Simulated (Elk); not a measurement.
**AlRu: equation of state with PBEsol**

The system is AlRu.

```
Ru Al
1.0
     2.99160    0.00000    0.00000
     0.00000    2.99160    0.00000
     0.00000    0.00000    2.99160
Ru Al
1 1
Direct
  0.50000 0.50000 0.50000
  0.00000 0.00000 0.00000
```

```json
{"Program": "Elk 11.2.3 (patched build)", "Task": "equation of state", "Functional": "PBEsol", "Potentials or basis": "APW+lo converged", "rgkmax": "10", "k mesh": "9 × 9 × 9", "Occupations": "fermi-dirac, width 0.05 eV", "Spin": "no spin polarisation", "Local orbitals added to the species files": "[\"Al d\"]", "Muffin-tin radii": "Al 2.1, Ru 2.48 bohr", "gmaxvr": "20", "lmaxapw": "10", "lmaxo": "8", "nrmtscf": "1.5", "nxlo": "2", "lorbcnd": "yes", "nempty": "8", "epspot": "1e-06", "epsengy": "1e-05", "maxscl": "120", "tforce": "yes"}
```

```json
{
 "Equilibrium volume": "13.18 Å³/atom",
 "Bulk modulus": "219 GPa",
 "Pressure derivative of the bulk modulus": "4.4"
}
```

Energy against volume, from the lowest point:
```tsv
volume (Å³/atom)	energy (meV/atom)
12.584	19.80
12.851	5.64
13.119	0.00
13.387	2.01
13.655	10.86
13.922	25.87
14.190	46.37
```

All runs of the series together: 3.9 min on 2 threads of Arm Neoverse V1, with other jobs on the host.
